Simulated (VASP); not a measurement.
# Cu2O (Cuprite) (Pn-3m) in VASP: further runs, part 2 of 2

VASP 6.6.1. The steps go on from the part before.

### Step 4. Single point, PBE

INCAR reads:

```
SYSTEM = Cu2O
PREC = Accurate
ENCUT = 520
EDIFF = 1E-6
ISMEAR = 0
SIGMA = 0.012
LREAL = .FALSE.
LASPH = .TRUE.
NELM = 80
ALGO = Normal
ISIF = 2
LWAVE = .FALSE.
LCHARG = .FALSE.
GGA = PE
NBANDS = 37
```

KPOINTS reads:

```
Automatic mesh
0
G
  6 6 6
  0 0 0
```

POSCAR reads:

```
Cu2O
1.0
    4.2600000000      0.0000000000      0.0000000000
    0.0000000000      4.2600000000      0.0000000000
    0.0000000000      0.0000000000      4.2600000000
Cu O
4 2
Direct
    0.7500000000      0.2500000000      0.7500000000
    0.7500000000      0.7500000000      0.2500000000
    0.2500000000      0.7500000000      0.7500000000
    0.2500000000      0.2500000000      0.2500000000
    0.5000000000      0.5000000000      0.5000000000
    0.0000000000      0.0000000000      0.0000000000
```

Potentials or basis: VASP PAW PBE potentials, release 64 (Cu, O).

On the command line:

```
$ cat potpaw_PBE.64/Cu/POTCAR potpaw_PBE.64/O/POTCAR > POTCAR
$ mpirun -np 1 vasp_std > vasp.out
```

OUTCAR:

```text
SYSTEM = Cu2O
   PREC = Accurate
   ENCUT = 520
   EDIFF = 1E-6
   ISMEAR = 0
   LREAL = .FALSE.
   LASPH = .TRUE.
   NELM = 80
   ISIF = 2
   GGA = PE

 ion  position               nearest neighbor table
   1  0.750  0.250  0.750-   5 1.84   6 1.84
   2  0.750  0.750  0.250-   5 1.84   6 1.84
   3  0.250  0.750  0.750-   5 1.84   6 1.84
   4  0.250  0.250  0.250-   5 1.84   6 1.84
   5  0.500  0.500  0.500-   1 1.84   2 1.84   3 1.84   4 1.84
   6  0.000  0.000  0.000-   1 1.84   2 1.84   3 1.84   4 1.84

  LATTYP: Found a simple cubic cell.
 ALAT       =     4.2600000000

  Lattice vectors:

 A1 = (   4.2600000000,   0.0000000000,   0.0000000000)
 A2 = (   0.0000000000,   4.2600000000,   0.0000000000)
 A3 = (   0.0000000000,   0.0000000000,   4.2600000000)

Analysis of symmetry for initial positions (statically):
=====================================================================
 Subroutine PRICEL returns:
 Original cell was already a primitive cell.

 Routine SETGRP: Setting up the symmetry group for a
 simple cubic supercell.

[... 174 lines left out ...]

 val. band max:        4.7743072369   @ k =   0.0000   0.0000   0.0000
 cond. band min:       5.3130933925   @ k =   0.0000   0.0000   0.0000
 fundamental gap:      0.5387861556
 Fermi energy:         4.9191766343

 k-point     1 :       0.0000    0.0000    0.0000
  band No.  band energies     occupation
      1     -15.3865      2.00000
      2     -14.6482      2.00000
      3      -2.4735      2.00000
      4      -2.4735      2.00000
      5      -2.4735      2.00000
      6      -0.0895      2.00000
[... 789 lines left out ...]
     36      12.5017      0.00000
     37      18.6953      0.00000

------------------------ aborting loop because EDIFF is reached ----------------------------------------

  FORCE on cell =-STRESS in cart. coord.  units (eV):
  Direction    XX          YY          ZZ          XY          YZ          ZX
  --------------------------------------------------------------------------------------
  -------------------------------------------------------------------------------------
  Total        1.9876120      1.9876120      1.9876120     -0.0000000      0.0000000      0.0000000
  in kB       41.1920493     41.1920493     41.1920493     -0.0000000      0.0000000      0.0000000
  external PRESSURE =      41.1920493 kB  Pullay stress =       0.0000000 kB

 VOLUME and BASIS-vectors are now :
 -----------------------------------------------------------------------------
  energy-cutoff  :      520.00
  volume of cell :       77.31
      direct lattice vectors                 reciprocal lattice vectors
     4.260000000  0.000000000  0.000000000     0.234741784  0.000000000  0.000000000
     0.000000000  4.260000000  0.000000000     0.000000000  0.234741784  0.000000000
     0.000000000  0.000000000  4.260000000     0.000000000  0.000000000  0.234741784

 POSITION                                       TOTAL-FORCE (eV/Angst)
 -----------------------------------------------------------------------------------
      3.19500      1.06500      3.19500        -0.000000      0.000000      0.000000
      3.19500      3.19500      1.06500         0.000000     -0.000000     -0.000000
      1.06500      3.19500      3.19500        -0.000000      0.000000      0.000000
      1.06500      1.06500      1.06500         0.000000     -0.000000     -0.000000
      2.13000      2.13000      2.13000        -0.000000      0.000000     -0.000000
      0.00000      0.00000      0.00000        -0.000000      0.000000     -0.000000
 -----------------------------------------------------------------------------------
    total drift:                               -0.000000      0.000000      0.000000

  FREE ENERGIE OF THE ION-ELECTRON SYSTEM (eV)
  ---------------------------------------------------
  free  energy   TOTEN  =       -27.2536130283 eV

  energy  without entropy=      -27.2536130283  energy(sigma->0) =      -27.25361303
```

OSZICAR:

```text
N       E                     dE             d eps       ncg     rms          rms(c)
DAV:   1     0.542714523197E+03    0.54271E+03   -0.25025E+04  1480   0.236E+03
DAV:   2     0.599465240255E+02   -0.48277E+03   -0.45870E+03  1495   0.455E+02
DAV:   3    -0.278104548736E+02   -0.87757E+02   -0.83714E+02  1868   0.215E+02
DAV:   4    -0.333311492532E+02   -0.55207E+01   -0.54512E+01  2192   0.598E+01
DAV:   5    -0.333792053996E+02   -0.48056E-01   -0.48035E-01  1973   0.716E+00    0.185E+01
DAV:   6    -0.304181288353E+02    0.29611E+01   -0.52083E+01  1963   0.134E+02    0.123E+01
DAV:   7    -0.271996762066E+02    0.32185E+01   -0.13623E+01  1920   0.865E+01    0.314E+00
DAV:   8    -0.272817080903E+02   -0.82032E-01   -0.15635E+00  1815   0.698E+00    0.162E+00
DAV:   9    -0.272608221155E+02    0.20886E-01   -0.90562E-02  1968   0.390E+00    0.638E-01
DAV:  10    -0.272545004509E+02    0.63217E-02   -0.35886E-02  1995   0.292E+00    0.265E-01
DAV:  11    -0.272536683989E+02    0.83205E-03   -0.55124E-03  2331   0.863E-01    0.705E-02
DAV:  12    -0.272536068274E+02    0.61572E-04   -0.80286E-04  1996   0.285E-01    0.181E-02
DAV:  13    -0.272536135683E+02   -0.67409E-05   -0.80613E-05  1974   0.141E-01    0.753E-03
DAV:  14    -0.272536130283E+02    0.54000E-06   -0.98776E-06  1862   0.568E-02
   1 F= -.27253613E+02 E0= -.27253613E+02  d E =-.475745E-67
```

It took 26 s on 1 thread of Intel Xeon Platinum 8488C (Sapphire Rapids), shared host; peak memory 0.2 GiB.

What came out:

| Item | Value |
| --- | --- |
| Free energy | -27.2536 eV |
| Pressure | 4.1 GPa |
| Band gap on the k mesh | 0.54 eV, direct |

### Step 5. Single point, PBE

INCAR reads:

```
SYSTEM = Cu2O
PREC     = Accurate       ! precision mode
ENCUT    = 520            ! plane-wave cutoff, eV
EDIFF    = 1E-6           ! SCF threshold, eV
ISMEAR   = 0              ! smearing method
SIGMA    = 0.012          ! smearing width, eV
LREAL    = .False.        ! projectors in reciprocal space
LASPH    = .True.         ! aspherical terms in the spheres
NELM     = 100            ! most SCF steps
ALGO     = Normal         ! electronic algorithm
ISIF     = 2              ! what is computed and relaxed
LWAVE    = .False.        ! write WAVECAR
LCHARG   = .True.         ! write CHGCAR
GGA      = PE             ! functional
LELF     = .True.         ! ELF
LVHAR    = .True.
```

KPOINTS reads:

```
regular mesh
0
Gamma
  6 6 6
  0 0 0
```

POSCAR is that of step 4.

On the command line:

```
$ cat potpaw_PBE.64/Cu/POTCAR potpaw_PBE.64/O/POTCAR > POTCAR
$ mpirun -np 1 vasp_std > vasp.out
```

It took 48 s on 1 thread of Intel Xeon Platinum 8375C at 2.90GHz (Ice Lake), shared host; peak memory 0.19 GiB.

It converged, with:

| Property | Result |
| --- | --- |
| Free energy | -27.2536 eV |
| Pressure | 4.0 GPa |
| Band gap on the k mesh | 0.54 eV, direct |

Levels at points of the mesh, in eV from the valence-band top:
```
           k point  band 25  band 26  band 27  band 28  band 29  band 30  band 31  band 32
(0.00, 0.00, 0.00)    -1.57     0.00     0.00     0.00     0.54     1.25     1.25     7.95
(0.50, 0.00, 0.00)    -1.20    -1.20    -0.39    -0.39     2.27     2.27     4.24     4.24
(0.50, 0.50, 0.00)    -1.21    -1.21    -0.65    -0.65     1.92     1.92     3.86     3.86
(0.50, 0.50, 0.50)    -0.99    -0.57    -0.57    -0.57     2.46     2.46     2.46     4.90
```

### Step 6. The reference run

An earlier run on the cell as given: functional PBE; potentials or basis VASP PAW PBE potentials, release 64 (Cu, O); cutoff 520 eV; k mesh 6 × 6 × 6; occupations fermi-dirac, width 0.05 eV; no spin polarisation.

* Pressure: 4.0 GPa
* Band gap on the k mesh: 0.54 eV, direct

### Step 7. Summary

```csv
task,potentials or basis,cell,k mesh,cutoff (eV),smearing,cell repeated,gap on the mesh (eV),pressure (GPa)
relaxation of cell and atoms,"VASP PAW PBE potentials, release 54 (Cu, O)",relaxed,6 × 6 × 6,580,fermi-dirac 0.05 eV,-,0.47,0.0
single point,"VASP PAW PBE potentials, release 64 (Cu, O)","supercell [3, 3, 2], atoms moved at random, drawn with an rms of 0.05 Å",2 × 2 × 2,520,gaussian 0.05 eV,3 × 3 × 2,0.53,4.4
single point,"VASP PAW PBE potentials, release 64 (Cu, O)",as given,6 × 6 × 6,520,gaussian 0.012 eV,-,0.54,4.0
single point,"VASP PAW PBE potentials, release 64 (Cu, O)",as given,6 × 6 × 6,520,fermi-dirac 0.05 eV,-,0.54,4.0
```

Alike in all rows: level PBE; no spin polarisation.

Caveats: forces of over 1 eV/Å show positions far from the minimum, so gaps and moduli don't describe the material at rest (some runs).

Total energies depend on the potentials used, so only differences within one code and one set of settings carry meaning.

### Step 8. How close it comes

Step 4. Measured gap of Cu2O: 2.17 eV (direct; quoted in “Importance of surface oxygen vacancies for ultrafast hot carrier relaxation and transport in Cu2O”, 2021, arxiv:2103.03167). This calculation gives 0.54 eV (-1.63 eV). So large a miss can be the level of theory's own, or it may mean another phase, state or a wrong row. The value is that of PBE on a finite k mesh, which can miss the band edges, without temperature or zero-point motion. Semilocal functionals fall short of measured gaps as a rule.

Step 5. Against the measured gap of Cu2O, 2.17 eV (direct; quoted in “Importance of surface oxygen vacancies for ultrafast hot carrier relaxation and transport in Cu2O”, 2021, arxiv:2103.03167), the calculated 0.54 eV is off by -1.63 eV. So large a miss can be the level of theory's own, or it may mean another phase, state or a wrong row. The value is that of PBE on a finite k mesh, which can miss the band edges, without temperature or zero-point motion. Semilocal functionals fall short of measured gaps as a rule.
